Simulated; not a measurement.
**AgI: a single-point run**

The task is a single-point run on AgI. The structure is shown as the input types it.

Method: density functional or hybrid calculation with the settings of its input, plane waves (as first typed).

1 further run of the same task is left out (for a known fault of the program).

### Step 1. Starting point

Symmetry: F-43m, No. 216, cubic system. Conventional cell: a = 6.577 Å, b = 6.577 Å, c = 6.577 Å, α = 90.00°, β = 90.00°, γ = 90.00°. Ag (site symmetry -43m) is surrounded by 4 I at 2.85 Å. I (site symmetry -43m) is surrounded by 4 Ag at 2.85 Å.

As a file:

```cif
data_structure
_symmetry_space_group_name_H-M 'F-43m'
_symmetry_Int_Tables_number 216
_cell_length_a 6.5766
_cell_length_b 6.5766
_cell_length_c 6.5766
_cell_angle_alpha 90.000
_cell_angle_beta 90.000
_cell_angle_gamma 90.000
_cell_volume 284.45
loop_
_atom_site_label
_atom_site_type_symbol
_atom_site_symmetry_multiplicity
_atom_site_Wyckoff_symbol
_atom_site_fract_x
_atom_site_fract_y
_atom_site_fract_z
_atom_site_occupancy
Ag1 Ag 4 d 0.25000 0.75000 0.25000 1
I1 I 4 a 0.00000 0.00000 0.00000 1
```

### Step 2. Input and run

The input, input.yaml:

```yaml
crystal:
  lattice:
    - [-2.3243249503, 2.3243249503, 3.2907520899]
    - [2.3243249503, -2.3243249503, 3.2907520899]
    - [2.3243249503, 2.3243249503, -3.2907520899]
  atoms:
    - { symbol: Ag, position: [0.25, 0.75, 0.5] }
    - { symbol: I, position: [0.0, 0.0, 0.0] }
kpoints:
  mp_grid: { grid: [6, 6, 6] }
hamiltonian:
  xc: pbe
scf:
  occupations: { method: fixed }
  n_extra_bands: 4
  max_iter: 88
output:
  forces: true
  stress: true
  eigenvalues: true
basis:
  ecutrho_ratio: 1
```

Command:

```bash
$ dft run input.yaml --threads 4 --pin off --max-ram 4608MiB --backend cpu --events-out ev --progress --plain --runs-dir out
```

Q: Will this input give a usable result? If not, why, and what should change?

This run ends as converged, with warnings (cutoff below recommended). Its log warns: «basis.ecutrho_ratio = 1 (ecutrho = 420 eV) is below the records' recommended 1680 eV»

In the input, basis.ecutrho_ratio is 1. The density grid can't hold the products of the orbitals.

The test: delete basis.ecutrho_ratio (the default then holds).

Cost: of two timed runs behind this (inputs of 2 atoms), the shorter needed 1.2 s of wall time and the longer 1.4 s, on 4 threads of Arm Neoverse V1. Among them: PBE single point, 1.4 s. The hosts were shared, so the times are rough. The program was a development build.
